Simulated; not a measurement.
# Debugging a calculation of PtRh

Someone meant to compute PtRh with PBE, plane waves and PAW and wrote this input.

```yaml
crystal:
  lattice:
    - [1.370260657, 0.7911203592, 4.4762400203]
    - [-1.370260657, 0.7911203592, 4.4762400203]
    - [0.0, -1.5822407183, 4.4762400203]
  atoms:
    - { symbol: Rh, position: [0.5, 0.5, 0.5] }
    - { symbol: Pt, position: [0.0, 0.0, 0.0] }
basis:
  ecutwfc: 420
kpoints:
  mp_grid: { grid: [18, 18, 18] }
hamiltonian:
  xc: pbe
scf:
  occupations: { method: gaussian, width: 0.1 }
  max_iter: 12
  convergence: { dr2_threshold: "1e-19 eV" }
output:
  forces: true
  stress: true
  eigenvalues: true
```

Output, shortened (HF is the Harris–Foulkes energy, dr2 the density residual in eV):

```text
basis.fft_grid_basis auto: the FFT boxes are laid along the combinations [[1, 0, -1], [0, 1, -1], [0, 0, 1]] of the cell's own vectors, 2.741, 2.741 and 4.748 Å long. The dense box has 20×20×32 points. Along the cell's own vectors, as sized, it would have 32×32×32, 2.56 times as many. Of the 12 symmetry operations that the crystal satisfies within crystal.symmetry.tolerance (time reversal apart …
Pseudopotential: Rh, paw, valence charge 17, recommended cutoff 420 eV (normal)
Pseudopotential: Pt, paw, valence charge 18, recommended cutoff 420 eV (normal)
Crystal: 2 atoms, lattice volume = 29.115 Å³
Basis set: ecut = 420 eV, 555 PW (Γ), FFT grids on a1−a3, a2−a3, a3, exchange–correlation on 40×40×64 points (8 copies of the dense FFT grid, shifted against one another)
Bands: 22, of which v1, the nominal top of the filled ones, is band 18 counted from 1 (17 counted from 0)
Symmetry: 12 space group operations
Space group: R-3m (ITA 166), of the structure as read, at distance tolerance 3.1e-5 Å
k-points: 580 of 5832
Initial density: superposition of atomic densities, corrected by the library's trained network
SCF iter   1: HF=-18925.905873 eV  Δρ=6.18e-3  dr2=1.56e-2
SCF iter   2: HF=-18925.907007 eV  Δρ=3.02e-3  dr2=3.83e-3
SCF iter   3: HF=-18925.907092 eV  Δρ=4.44e-4  dr2=1.16e-4
SCF iter   4: HF=-18925.907087 eV  Δρ=1.04e-4  dr2=7.70e-6
   ...
SCF iter  10: HF=-18925.907091 eV  Δρ=2.86e-8  dr2=6.87e-14
SCF iter  11: HF=-18925.907091 eV  Δρ=1.27e-8  dr2=1.31e-14
SCF iter  12: HF=-18925.907091 eV  Δρ=2.97e-9  dr2=7.48e-16
Error: did not converge after 12 iterations: dr2 = 7.48e-16 (threshold 1.00e-19), under the density mixer `msr1`, which `scf.mixing.algorithm: auto` chose by the deck's other keys (type `scf.mixing.algorithm: msr1` to keep it); raise `scf.max_iter`, which need not help a stalled SCF …
```

**Question.** What is the cause?
A. An SCF threshold too tight for the iterations allowed
B. Two atoms' positions swapped
C. Cartesian positions typed as fractional ones
D. A cutoff far under the potentials' need
E. Plain mixing at a large step in a long cell

**Answer.** A. The residual can't fall so far within the iterations allowed. The cure is the default threshold.

Mended input, as a difference:

```diff
 scf:
-  max_iter: 12
-  convergence: { dr2_threshold: "1e-19 eV" }
```

Result of the mended run: a pressure of 5.27 GPa, no gap.

Cost: of two timed runs behind this (inputs of 2 atoms; 1 unconverged or failed), the shorter lasted 8.1 s of wall time and the longer 9 s, on 2 threads (processor not recorded). The program was a development build.
